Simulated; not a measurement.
# A series in volume per atom on ScAs

Results calculated with an electronic-structure code, not measured. Periodic Kohn-Sham DFT of a crystal at fixed atoms; pressure and stress are positive in compression; the energy is the free energy less that of spherical unpolarised free atoms; site moments are those in the method's own spheres, positive along +z.

Cell of the first row (space group Fm-3m, No. 225):
```
ScAs
1.0
      0.0000     2.6880     2.6880
      2.6880     0.0000     2.6880
      2.6880     2.6880     0.0000
Sc As
1 1
Direct
  0.00000 0.00000 0.00000
  0.50000 0.50000 0.50000
```

Settings of every row: method all-electron LAPW; functional PBE; relativity scalar; k mesh 10x10x10; filling fermi-dirac; smearing width 0.08 eV; basis error target 0.5 meV/atom; nucleus gaussian.

Atom start moment: 0 on all atoms.

| row | volume per atom (Å³) | energy less free atoms (eV/atom) | pressure (GPa) |
| --- | --- | --- | --- |
| 1 | 19.421 | -5.9764 | 5.69 |
| 2 | 20.03 | -5.9919 | 2.566 |
| 3 | 20.65 | -5.9964 | -0.17 |
| 4 | 21.269 | ? | ? |
| 5 | 21.889 | -5.9773 | -4.555 |

Question: what energy less free atoms and pressure should row 4 give?

Worked fit of energy less free atoms. Take u = (V_r/V)^(2/3) − 1 with V_r = 20.34 Å³ an atom, which is twice the finite (Eulerian) strain; such expansions in the strain, on which the Birch-Murnaghan equation of state is built, carry the rest volume and the bulk modulus. The shown rows have u = 0.0313, 0.01029, -0.01003, -0.04775. Least squares give energy less free atoms = −5.99547 + 0.2174 × u + 12.523 × u² eV/atom; a straight line predicts inner rows, each left out in turn, worse (root mean square 0.012 against 1.7e-05 eV/atom). All shown rows lie on it to the printed digit. Its lowest point lies at u = -0.0087, or V = 20.61 Å³ an atom, and the curvature there gives the bulk modulus at fixed shape and fractions, B = (4/9)(1 + u)² E″(u)/V = 85 GPa. The withheld row has u = -0.02934, so the fit gives −5.99547 + 0.2174 × (-0.02934) + 12.523 × (-0.02934)² = -5.9911 eV/atom.

The calculation gave -5.9911 eV/atom. The fit meets it to the printed digit.

Worked fit of pressure. Take u = (V_r/V)^(2/3) − 1 with V_r = 20.34 Å³ an atom, which is twice the finite (Eulerian) strain; such expansions in the strain, on which the Birch-Murnaghan equation of state is built, carry the rest volume and the bulk modulus. The shown rows have u = 0.0313, 0.01029, -0.01003, -0.04775. Least squares give pressure = 1.1474 + 134.919 × u + 324.8 × u² GPa; a straight line predicts inner rows, each left out in turn, worse (root mean square 0.32 against 0.0082 GPa). The rows lie off it by 0.001, -0.004, 0.003, -0.001. The pressure vanishes at u = -0.0087, or V = 20.61 Å³ an atom, and there the bulk modulus at fixed shape and fractions is B = −V dP/dV = (2/3)(1 + u) dP/du = 85.4 GPa. The withheld row has u = -0.02934, so the fit gives 1.1474 + 134.919 × (-0.02934) + 324.8 × (-0.02934)² = -2.532 GPa.

The calculation gave -2.526 GPa. The fit lies 0.006 GPa (0.059 % of the column's range) below it; its largest miss of a shown row is 0.004 GPa.

Run times: 5 timed runs behind this (inputs of 2 atoms) took 7.8 to 12 s of wall time each (median 9.3 s), on one thread (processor not recorded). The program was a development build.
